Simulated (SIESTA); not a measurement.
Crystal: CuO (Tenorite).

```
Cu O
1.0
     2.34465   -1.71340    0.00000
     2.34465    1.71340    0.00000
    -0.86055    0.00000    5.05944
Cu O
2 2
Direct
  0.49680 0.00320 0.50000
  0.00320 0.49680 0.00000
  0.40560 0.57140 0.75370
  0.57140 0.40560 0.25370
```

```yaml
Program: SIESTA 5.4.2
Task: single point
Functional: PBE
Potentials_or_basis: PseudoDojo 0.4 standard (PBE files)
Basis: DZP (energy shift 0.003 Ry; two zetas on semicore shells)
Grid_cutoff: 800 Ry
Energy_shift: 0.003 Ry
k_mesh: 10 × 10 × 5
Occupations: fermi-dirac, width 0.05 eV
Spin: no spin polarisation
```

On this cell: pressure 7.0 GPa; largest force 0.829 eV/Å; band gap on the k mesh none (metal or under the smearing width).

The same run follows on a disturbed copy (atoms moved at random, drawn with an rms of 0.05 Å):

```xyz
4
Lattice="2.3447 -1.7134 0.0000 2.3447 1.7134 0.0000 -0.8606 0.0000 5.0594" Properties=species:S:1:pos:R:3 pbc="T T T"
Cu    0.7361   -0.8836    2.5056
Cu    1.2041    0.8387   -0.0138
O     1.6374    0.3040    3.8502
O     2.1001   -0.2780    1.3060
```

Task: What does the disturbed cell give?

Result: The energy (extrapolated to zero smearing) moves by +20.5 meV/atom; pressure 7.8 GPa; largest force 1.636 eV/Å; band gap on the k mesh none (metal or under the smearing width).

Forces in eV/Å, atoms in the order of the input:
```
Cu  -0.225  0.238  0.952
Cu  -1.224  0.570  0.881
O    0.990 -0.624 -1.143
O    0.460 -0.184 -0.690
```

Stress tensor (GPa, compression positive):
```
 9.29 -0.08 -3.80
-0.08  6.13  0.88
-3.80  0.88  8.09
```

Caveats: short orbitals over semicore shells can move pressures by several GPa; the basis of atomic orbitals isn't converged, which shifts pressures, moduli and gaps; the run has no spin polarisation; semilocal functionals often make such compounds metallic where correlation or magnetic order opens a gap, which also shifts bond lengths.

Run times: of two timed runs behind this (PBE single point; inputs of 4 atoms), the shorter needed 42 s of wall time and the longer 74 s, on one thread of Arm Neoverse V1 or Intel Xeon 6975P-C (Granite Rapids). Launch command: `siesta < CuO.fdf > CuO.out 2>&1`. The hosts were shared with other jobs.
